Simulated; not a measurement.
**Band structure of NbB2**

```
CELL_PARAMETERS angstrom
3.11000 0.00000 0.00000
-1.55500 2.69334 0.00000
0.00000 0.00000 3.27000
ATOMIC_POSITIONS crystal
Nb 0.00000 0.00000 0.00000
B 0.33333 0.66667 0.50000
B 0.66667 0.33333 0.50000
```

Atoms are numbered in the order listed.

The cell comes from COD entry 1510778, which wasn't checked; take it as a given geometry.

Spin polarisation is left out, and whether a magnetic state lies lower isn't shown here.

Level of theory: DFT, PBE, all-electron LAPW, scalar-relativistic.

The runs use a Γ-centred 15×15×13 k mesh, Fermi–Dirac smearing of 0.08 eV, basis error target 1 meV/atom, no spin polarisation.

Points in fractions of the reciprocal vectors of this cell: Γ (0, 0, 0), M (0.5, 0, 0), K (0.333, 0.333, 0), A (0, 0, 0.5), L (0.5, 0, 0.5), H (0.333, 0.333, 0.5). The path joins them by straight lines in the order Γ–M–K–Γ–A–L–H–A–L; legs that retrace an earlier one aren't tabulated. Energies are in eV from the Fermi level.

**Question.** List the levels at L between -14 and 0 eV.

**Answer.** -11.45, -8.18, -6.40, -5.89, -3.49.

**Question.** List the levels at H between -14 and 0 eV.

**Answer.** -10.27 (×2), -6.16, -4.41 (×2).

**Question.** List the levels at Γ between -14 and 0 eV.

**Answer.** -4.50 (×2), -4.31, -3.04.

**Question.** What is the band gap?

**Answer.** none: with an odd electron count and no spin polarisation the bands can't all be full, a metal in this set-up (spin order or a larger cell could open a gap).

Timing: the run behind this (3 atoms in its input) took 32 s on one thread of Intel Xeon Platinum 8488C (Sapphire Rapids), with a peak memory of 0.55 GiB. The command was `dft run input.yaml --threads 1 --pin off --max-ram 4096MiB --backend cpu --events-out ev --progress --plain --runs-dir out`. The host was shared, and the program was a development build.
